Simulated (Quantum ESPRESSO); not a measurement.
LaS: equation of state with PBEsol

LaS:

```
La S
1.0
     0.00000    2.92700    2.92700
     2.92700    0.00000    2.92700
     2.92700    2.92700    0.00000
La S
1 1
Direct
  0.00000 0.00000 0.00000
  0.50000 0.50000 0.50000
```

* Program: Quantum ESPRESSO 7.5
* Task: equation of state
* Functional: PBEsol
* Potentials or basis: GBRV 1.5 PBEsol
* Cutoff: 612 eV
* Density cutoff: 4898 eV
* k mesh: 8 × 8 × 8
* Occupations: fermi-dirac, width 0.05 eV
* Spin: no spin polarisation
* Mixing beta: 0.5
* Most SCF iterations: 120
* SCF threshold: 4e-10 Ry

| Property | Result |
| --- | --- |
| Equilibrium volume | 24.48 Å³/atom |
| Bulk modulus | 90 GPa |
| Pressure derivative of the bulk modulus | 4.5 |

Energy against volume, from the lowest point:
```
volume (Å³/atom)  energy (meV/atom)
          23.572              10.01
          24.074               1.85
          24.575               0.00
          25.077               3.80
          25.578              12.65
          26.080              26.00
          26.581              43.37
```

All runs of the series together: 3.4 min on 2 threads of Arm Neoverse V2 (shared host).

The run has no spin-orbit coupling, so splittings on La are missing.
